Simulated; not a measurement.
**Two inputs for K₂PbS₂O₈**

Cell: a COD entry, atoms as given.

```
K Pb S O
1.0
     2.74850    1.58685    6.95467
    -2.74850    1.58685    6.95467
     0.00000   -3.17369    6.95467
K Pb S O
2 1 2 8
Direct
  0.79833 0.79833 0.79833
  0.20167 0.20167 0.20167
  0.00000 0.00000 0.00000
  0.40330 0.40330 0.40330
  0.59670 0.59670 0.59670
  0.33300 0.33300 0.33300
  0.66700 0.66700 0.66700
  0.72300 0.27900 0.27900
  0.27900 0.72300 0.27900
  0.27900 0.27900 0.72300
  0.72100 0.72100 0.27700
  0.72100 0.27700 0.72100
  0.27700 0.72100 0.72100
```

Atom numbers follow the list; atoms alike are taken as one site, whose name carries the number of the first.

Reference run. Level of theory: DFT, PBE, plane waves and PAW, scalar-relativistic, 420 eV cutoff, Γ-centred 5×5×5 k-points, Fermi–Dirac smearing 0.02 eV.

Problem. The input is changed as follows: `kpoints.mp_grid.grid`: [5, 5, 5] → [1, 1, 1]; `scf.max_iter`: not typed → 100. What happens to V_zz (10²¹ V/m²) and η?

Solution. 

```csv
site,atom,V_zz reference,η reference,V_zz changed,η changed
K,1,-0.24,0.00,0.46,0.00
Pb,3,-16.88,0.00,7.56,0.00
S,4,-0.91,0.00,0.37,0.00
O6,6,12.45,0.00,11.42,0.00
O8,8,12.98,0.09,12.60,0.29
```

The largest change of V_zz is on Pb, from -16.88 to 7.56. In per cent, |V_zz| changes by -8 to -3 on O (all sites that start above 0.5, bar those whose gradient vanishes or changes sign or whose main axis turns by over 40°). Where |V_zz| stays above 0.1, η moves most on O8, from 0.09 to 0.29. V_zz changes sign on Pb (same axis), S (same axis), K (same axis). SCF iterations: 7 and 8. The changed input holds the Γ point alone as its k-mesh, so its numbers aren't properties of the crystal.

On the reference run: At this cell the principal stresses reach 6 GPa in size with PBE, which can matter for small gradients. The largest force is 1.1 eV/Å, so the atoms aren't at the calculated equilibrium and relaxing them would move these values. Spin–orbit coupling is left out, which by the program's warning shifts gradients at and beside heavy atoms such as Pb by some per cent, and by up to a factor of two.

Of two timed runs behind this (inputs of 13 atoms), the shorter took 4.6 s of wall time and the longer 17 s, on one thread of Arm Neoverse V2. Launch command: `dft run input.yaml --threads 1 --pin off --max-ram 2560MiB --backend cpu --events-out ev --progress --plain --runs-dir out`. The hosts were shared, and the program was a development build.
